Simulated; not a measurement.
# Stiffness of ScBi from strained cells

```yaml
crystal:
  lattice:
    - [0.00000, 3.01210, 3.01210]
    - [3.01210, 0.00000, 3.01210]
    - [3.01210, 3.01210, 0.00000]
  atoms:
    - { symbol: Sc, position: [0.50000, 0.50000, 0.50000] }
    - { symbol: Bi, position: [0.00000, 0.00000, 0.00000] }
```

Atom numbers follow the list: Sc1, Bi2.

The cell is the one relaxed in the Materials Project (mp-570632), not relaxed further here; entries there can be hypothetical.

Spin–orbit coupling is left out, though it moves levels of the heavy atoms by tenths of an eV or more.

All numbers below come from DFT, r2SCAN, all-electron LAPW, scalar-relativistic.

Numerical set-up: a Γ-centred 10×10×10 k mesh, Fermi–Dirac smearing of 0.08 eV, basis error target 0.5 meV/atom, no spin polarisation.

The unstrained cell is at -0.44 GPa. Large strains and very small stresses are left out. Each strain is applied once, with fractional coordinates held (clamped ions), and σ below is the change of stress, positive in tension. One finite strain gives stress–strain coefficients at this pressure with an error of the order of the strain times third-order constants, a few per cent for each per cent of strain. In a metal the k mesh adds noise of tens of per cent to soft shears.

Q: Estimate the stiffness probed by this change, and the stress that it gives: z strained by +1.5 % at fixed volume.

A: σzz − σxx = 2.44 GPa and εzz − εxx = 0.0224, so C11 − C12 = (σzz − σxx)/(εzz − εxx) = 109 GPa.

Q: With xy engineering shear strain of +1 %, the run gives σxy = 0.25 GPa and γxy = 2εxy = 0.0100. Which stiffness follows?

A: C44 (clamped ions) = σxy/γxy = 25 GPa.

Q: Scaling the volume by 0.9800 and 1.0200 gives 0.86 GPa and -1.60 GPa. Combine this with the best C11 − C12 to estimate C11 and C12.

A: B = −ΔP/Δln V = 61.5 GPa = (C11 + 2 C12)/3; with C11 − C12 = 108.8 GPa, C11 = B + (2/3)(C11 − C12) = 134 GPa and C12 = B − (C11 − C12)/3 = 25 GPa.

Time and hardware: 5 timed runs behind this (inputs of 2 atoms) needed 18 to 58 s of wall time each (median 24 s), on one thread (processor not recorded). The program was a development build.
